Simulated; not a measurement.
**SnTe: the effect of functional**

SnTe:

```
CELL_PARAMETERS angstrom
0.00000 3.53743 3.53743
3.53743 0.00000 3.53743
3.53743 3.53743 0.00000
ATOMIC_POSITIONS crystal
Te 0.25000 0.25000 0.25000
Sn 0.00000 0.00000 0.00000
```

Measurements of this composition are mostly on another form, of space group No. 225.

The cell isn't the ideal one: volume scaled by 0.94.

Alike in all runs:

* Program: an electronic-structure code
* Task: single point
* Potentials or basis: all-electron LAPW, scalar-relativistic
* Cutoff: 200 eV (chosen from the basis error)
* Basis error allowed: 0.001 eV/atom
* k mesh: 7 × 7 × 7
* Occupations: fermi-dirac, width 0.05 eV
* Spin: no spin polarisation

**Question.** One run gave: pressure 0.1 GPa. Which functional did it use?
A. LDA
B. r2SCAN
C. PBEsol

**Answer.** C.

```csv
functional,pressure (GPa)
LDA,-0.8
PBEsol,0.1
r2SCAN,1.1
```

Runs at the PBE level aren't shown here.

Wall time of the runs with 2 atoms in the input: LDA single point, 9.7 s; PBEsol single point, 11 s; r2SCAN single point, 15 s. They ran on one thread of Intel Xeon Platinum 8375C (Ice Lake). This isn't a like-for-like benchmark. The hosts were shared, and the program was a development build.
